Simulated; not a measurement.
CdCl2, one cell by several methods

```xyz
3
Lattice="1.9331 1.1161 5.8385 -1.9331 1.1161 5.8385 0.0000 -2.2322 5.8385" Properties=species:S:1:pos:R:3 pbc="T T T"
Cd    0.0000    0.0000    0.0000
Cl    0.0000    0.0000   13.1367
Cl    0.0000    0.0000    4.3789
```

Atoms are numbered in the order listed.

Conventional cell: a = 3.866 Å, b = 3.866 Å, c = 17.516 Å, α = 90.00°, β = 90.00°, γ = 120.00°. Around Cd (atom 1) lie 6 Cl at 2.67 Å. Cl (atom 2) has 3 Cd at 2.67 Å as nearest neighbours.

The cell is COD entry 1011332, as deposited and not checked against the literature; nothing was relaxed. It is an old determination, and later ones may differ. The listed cell was then made from it by scaling, straining or moving an atom.

Methods: DFT, PBEsol, PAW with the program's default frozen-core files, scalar-relativistic; DFT, PBEsol, all-electron LAPW, scalar-relativistic.

For PAW: a Γ-centred 8×8×8 k mesh, Fermi–Dirac smearing of 0.02 eV, cutoff 420 eV, no spin polarisation; the PAW files were made with PBE, and the program remakes their frozen cores for this functional. LAPW targets a basis error of 1 meV/atom. The runs share mesh, smearing and spin set-up. Plane-wave (PAW) pressures include the program's estimate of the Pulay term.

Stress and pressure are positive in compression.

The change that made this cell: volume scaled by 1.01.

PAW results:

```csv
quantity,PAW
pressure (GPa),-1.88
stress xx (GPa),-2.02
stress zz (GPa),-1.61
"force on Cl2, z (eV/Å)",-0.383
band gap (eV),3.226
```

Task: What does LAPW (all electrons) give for the same quantities?

Result: 
```csv
quantity,LAPW
pressure (GPa),-1.87
stress xx (GPa),-2.01
stress zz (GPa),-1.60
"force on Cl2, z (eV/Å)",-0.382
band gap (eV),3.229
```

Timing: of two timed runs behind this (inputs of 3 atoms), the shorter needed 4.7 s of wall time and the longer 16 s, on one thread of Intel Xeon 6975P-C (Granite Rapids). Launch command: `dft run input.yaml --threads 1 --pin off --max-ram 4096MiB --backend cpu --events-out ev --progress --plain --runs-dir out`. The hosts were shared, and the program was a development build.
